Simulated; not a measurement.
# Two inputs for AlHO2

Cell: a structure deposited in the COD.

```cif
data_AlHO2
_symmetry_space_group_name_H-M 'Pnma'
_symmetry_Int_Tables_number 62
_cell_length_a 9.4253
_cell_length_b 2.8452
_cell_length_c 4.4007
_cell_angle_alpha 90.000
_cell_angle_beta 90.000
_cell_angle_gamma 90.000
loop_
_atom_site_label
_atom_site_type_symbol
_atom_site_symmetry_multiplicity
_atom_site_Wyckoff_symbol
_atom_site_fract_x
_atom_site_fract_y
_atom_site_fract_z
Al Al 4 c 0.8554 0.7500 0.0448
H H 4 c 0.0876 0.7500 0.4095
O9 O 4 c 0.1988 0.7500 0.7123
O13 O 4 c 0.0535 0.7500 0.1970
```

One atom of each set is listed.

Reference run. The numbers come from a DFT calculation (PBE, plane waves and PAW (field gradients read without the response of the frozen cores, which leaves them typically 4 to 6 % off), scalar-relativistic, 420 eV cutoff, Γ-centred 3×8×5 k-points, Fermi–Dirac smearing 0.02 eV).

(1) The input is changed as follows: `hamiltonian.dispersion`: not typed → d3bj; `crystal.symmetry`: not typed → {detect: false}. What happens to V_zz (10²¹ V/m²) and η?

Results:

(1) 

```tsv
site	V_zz reference	η reference	V_zz changed	η changed
Al	0.82	0.95	0.82	0.95
H	3.08	0.02	3.08	0.02
O9	-3.27	0.40	-3.27	0.40
O13	8.70	0.10	8.70	0.10
```

All printed values agree. The dispersion term depends on the positions alone and leaves the density as it is. Without symmetry the run does more work for the same result. Its pressure is 3 GPa, against 7 GPa in the reference run. SCF iterations: 6 and 6.

On the reference run: At this cell the PBE pressure is 7 GPa, so with PBE the cell would grow if it were relaxed. The largest force is 0.6 eV/Å, so the atoms aren't at the calculated equilibrium and relaxing them would move these values.

Of two timed runs behind this (inputs of 16 atoms), the shorter needed 3.6 s of wall time and the longer 12 s, on one thread of AMD EPYC 9R45 (Zen 5). Launch command: `dft run input.yaml --threads 1 --pin off --max-ram 3072MiB --backend cpu --events-out ev --progress --plain --runs-dir out`. The hosts were shared with other jobs. The program was a development build.
